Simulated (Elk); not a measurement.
## Density of states of N

```cif
data_structure
_symmetry_space_group_name_H-M 'P6_3/mmc'
_symmetry_Int_Tables_number 194
_cell_length_a 2.5195
_cell_length_b 2.5195
_cell_length_c 2.4460
_cell_angle_alpha 90.000
_cell_angle_beta 90.000
_cell_angle_gamma 120.000
_cell_volume 13.45
loop_
_atom_site_label
_atom_site_type_symbol
_atom_site_symmetry_multiplicity
_atom_site_Wyckoff_symbol
_atom_site_fract_x
_atom_site_fract_y
_atom_site_fract_z
_atom_site_occupancy
N1 N 2 d 0.66667 0.33333 0.25000 1
```

The runs use the primitive cell with vectors (2.519, 0.000, 0.000), (-1.260, 2.182, 0.000), (0.000, 0.000, 2.446) Å, to which the k mesh refers.

The cell is the one relaxed in the Materials Project (mp-1061298), not relaxed further here; entries there can be hypothetical.

All numbers below come from Elk 11.2.3 with local patches, DFT, PBE, all-electron APW+lo, Dirac cores, scalar-relativistic bands.

Numerical set-up: a Γ-centred 13×13×12 k mesh, Fermi–Dirac smearing of 0.0544 eV, R·Kmax = 8 on the mean sphere radius, lmax = 10, no spin polarisation; no run of a second program bears this one out, and levels, gaps and moments can depend on Elk's basis and start.

States per eV and cell, averaged over 0.4 eV, from -9.8 to 5.9 eV, with energies (bin centres) from the Fermi level; empty bins are left out. The partial columns, the largest 4 alone, are parts inside the muffin-tin spheres by angular momentum, or the part between the spheres (interstitial), summed over atoms of an element.

| E (eV) | total | N p | interstitial | N s | N d |
| --- | --- | --- | --- | --- | --- |
| -9.7 | 0.10 | 0.02 | 0.02 | 0.07 | 0.00 |
| -9.3 | 0.11 | 0.03 | 0.02 | 0.06 | 0.00 |
| -8.9 | 0.21 | 0.10 | 0.06 | 0.05 | 0.00 |
| -8.5 | 0.47 | 0.26 | 0.15 | 0.05 | 0.00 |
| -8.1 | 0.56 | 0.33 | 0.18 | 0.06 | 0.00 |
| -7.7 | 0.59 | 0.34 | 0.18 | 0.06 | 0.00 |
| -7.4 | 0.66 | 0.39 | 0.21 | 0.07 | 0.01 |
| -7.0 | 0.64 | 0.37 | 0.19 | 0.07 | 0.01 |
| -6.6 | 0.56 | 0.33 | 0.17 | 0.06 | 0.01 |
| -6.2 | 0.59 | 0.35 | 0.17 | 0.06 | 0.01 |
| -5.8 | 0.66 | 0.40 | 0.18 | 0.06 | 0.01 |
| -5.4 | 0.70 | 0.44 | 0.19 | 0.06 | 0.01 |
| -5.0 | 0.74 | 0.48 | 0.19 | 0.05 | 0.01 |
| -4.7 | 0.83 | 0.55 | 0.21 | 0.05 | 0.01 |
| -4.3 | 0.85 | 0.57 | 0.21 | 0.05 | 0.01 |
| -3.9 | 0.81 | 0.55 | 0.20 | 0.05 | 0.01 |
| -3.5 | 0.78 | 0.53 | 0.18 | 0.05 | 0.01 |
| -3.1 | 0.75 | 0.52 | 0.17 | 0.05 | 0.01 |
| -2.7 | 0.73 | 0.51 | 0.16 | 0.04 | 0.01 |
| -2.3 | 0.71 | 0.50 | 0.15 | 0.05 | 0.01 |
| -2.0 | 0.72 | 0.50 | 0.15 | 0.06 | 0.01 |
| -1.6 | 0.73 | 0.51 | 0.15 | 0.07 | 0.01 |
| -1.2 | 0.77 | 0.53 | 0.15 | 0.08 | 0.01 |
| -0.8 | 0.80 | 0.55 | 0.15 | 0.08 | 0.01 |
| -0.4 | 0.77 | 0.53 | 0.14 | 0.08 | 0.01 |
| 0.0 | 0.73 | 0.52 | 0.13 | 0.07 | 0.01 |
| 0.4 | 0.59 | 0.43 | 0.10 | 0.05 | 0.01 |
| 0.7 | 0.50 | 0.38 | 0.09 | 0.03 | 0.01 |
| 1.1 | 0.72 | 0.54 | 0.12 | 0.04 | 0.01 |
| 1.5 | 1.19 | 0.90 | 0.19 | 0.09 | 0.02 |
| 1.9 | 1.01 | 0.77 | 0.15 | 0.07 | 0.01 |
| 2.3 | 0.71 | 0.54 | 0.11 | 0.05 | 0.01 |
| 2.7 | 0.94 | 0.73 | 0.14 | 0.06 | 0.01 |
| 3.1 | 1.14 | 0.91 | 0.16 | 0.06 | 0.01 |
| 3.4 | 1.27 | 1.03 | 0.17 | 0.05 | 0.01 |
| 3.8 | 1.10 | 0.91 | 0.14 | 0.04 | 0.01 |
| 4.2 | 1.16 | 0.98 | 0.14 | 0.03 | 0.01 |
| 4.6 | 1.80 | 1.56 | 0.20 | 0.03 | 0.01 |
| 5.0 | 1.62 | 1.41 | 0.17 | 0.02 | 0.01 |
| 5.4 | 0.92 | 0.82 | 0.09 | 0.01 | 0.01 |
| 5.8 | 0.32 | 0.29 | 0.03 | 0.00 | 0.00 |

(1) Which of the resolved shells contributes most within 0.3 eV of the Fermi level?

Results:

(1) N p, with 71 % of all states there; N s follows with 10 %.

Cost: the Elk run behind this (2 atoms in its input) took 33 s of wall time on one thread (processor not recorded).
